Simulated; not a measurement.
**HgPd: a single-point run**

Wanted: a converged single-point run for HgPd, and a check of what comes out. The structure is shown as the input types it.

Method: Kohn-Sham DFT, with the functional, basis and potentials that each input names (as first typed).

## (1) The structure to begin with

Symmetry: P4/mmm, No. 123, tetragonal system. The conventional cell has a = 3.030 Å, b = 3.030 Å, c = 3.692 Å, α = 90.00°, β = 90.00°, γ = 90.00°. Hg (site symmetry 4/mmm) is surrounded by 8 Pd at 2.83 Å and 4 Hg at 3.03 Å. Around Pd (site symmetry 4/mmm) lie 8 Hg at 2.83 Å and 4 Pd at 3.03 Å.

As a file:

```cif
data_structure
_symmetry_space_group_name_H-M 'P4/mmm'
_symmetry_Int_Tables_number 123
_cell_length_a 3.0300
_cell_length_b 3.0300
_cell_length_c 3.6920
_cell_angle_alpha 90.000
_cell_angle_beta 90.000
_cell_angle_gamma 90.000
_cell_volume 33.89
loop_
_atom_site_label
_atom_site_type_symbol
_atom_site_symmetry_multiplicity
_atom_site_Wyckoff_symbol
_atom_site_fract_x
_atom_site_fract_y
_atom_site_fract_z
_atom_site_occupancy
Hg1 Hg 1 a 0.00000 0.00000 0.00000 1
Pd1 Pd 1 d 0.50000 0.50000 0.50000 1
```

## (2) Input and run

The input, input.yaml:

```yaml
crystal:
  lattice:
    - [3.0299525574, 0.0, 0.0]
    - [0.0, 3.0299525574, 0.0]
    - [0.0, 0.0, 3.692]
  atoms:
    - { symbol: Hg, position: [0.0, 0.0, 0.0] }
    - { symbol: Pd, position: [0.5, 0.5, 0.5] }
kpoints:
  mp_grid: { grid: [11, 11, 9] }
scf:
  occupations: { method: fermi_dirac, width: 0.05 }
  max_iter: 100
hamiltonian:
  xc: pbe
  pseudopotentials: { kind: paw }
  hubbard: { sites: [{ species: Pd, l: d, u_eff: 20.0 }] }
output:
  forces: true
  stress: true
  eigenvalues: true
  efg: { contact_densities: true }
basis:
  ecutwfc: 500
```

Started as:

```sh
$ dft run input.yaml --threads 1 --pin off --max-ram 2048MiB --backend cpu --events-out ev --progress --plain --runs-dir out
```

**Question.** How will this run end, and is anything wrong with its input?

This run ends as converged, with warnings (filled band counts differ across k points, gradients without spin orbit). That alone doesn't make the input a sound one.

Look at the input: hamiltonian.hubbard.sites is [{species: Pd, l: d, u_eff: 20.0}]. The Hubbard parameter is far from any physical value.

Run again and compare: delete hamiltonian.hubbard.sites.

Time and hardware: of two timed runs behind this (inputs of 2 atoms), the shorter took 6.5 s of wall time and the longer 11 s, on one thread of Intel Xeon Platinum 8259CL (Skylake/Cascade Lake). The hosts were shared, so the times are rough. The program was a development build.
